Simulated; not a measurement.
**BeBr$_{2}$: pressure against volume**

BeBr$_{2}$, Ibam, a = 5.527 Å, b = 10.441 Å, c = 5.501 Å. The structure is a COD entry; whether it is the stable form wasn't checked. The program: PBE+D3(BJ), PAW, 420 eV, Γ-centred 6×6×6 mesh on 6 atoms, Gaussian smearing 0.02 eV; no spin polarisation. Shape and atoms are relaxed at each volume; pressure is positive in compression.

| V (Å³/atom) | P (GPa) |
| --- | --- |
| 23.278 | 1.91 |
| 24.071 | 1.24 |
| 24.865 | ? |
| 25.659 | 0.32 |
| 26.452 | 0.02 |
| 27.246 | -0.24 |
| 28.039 | -0.41 |
| 29.097 | -0.57 |

**Question.** Take V0 = 26.452 Å³/atom, count pressures from its P0 = 0.02 GPa, fit the third-order Birch–Murnaghan form to the other rows, and predict the missing pressure.

**Answer.** With the Eulerian strain f = ½[(V0/V)^(2/3) − 1] and y = (P − P0)/[3f(1 + 2f)^(5/2)], the form is the line y = B0 + 1.5 B0 (B0′ − 4) f. Rows (f, y): 0.04448, 11.45; 0.03245, 10.71; 0.01025, 9.27; -0.00976, 9.33; -0.01905, 8.29; -0.03078, 7.49. Means f = 0.004598, y = 9.4233; Σ(Δf)² = 0.004415, ΣΔfΔy = 0.2123; the slope is their ratio. y = 9.202 + 48.09 f GPa, so B0 = 9.2 GPa and B0′ = 4 + 2 × (48.09)/(3 × 9.202) = 7.48. At V = 24.865, f = 0.02105, y = 10.214 and P = 0.74 GPa. The run gave 0.72 GPa, so the fit is 0.02 GPa too high, within twice the rms miss on the fitted rows (0.01 GPa).

Wall time of the runs with 6 atoms in the input, where recorded: PBE+D3(BJ) fixed-volume relaxation (7 runs), 33 to 42 s each; PBE+D3(BJ) cell relaxation, 57 s. They ran on one thread of Arm Neoverse V1. Each time covers all that its run computed. The hosts were shared with other jobs. The program was a development build.
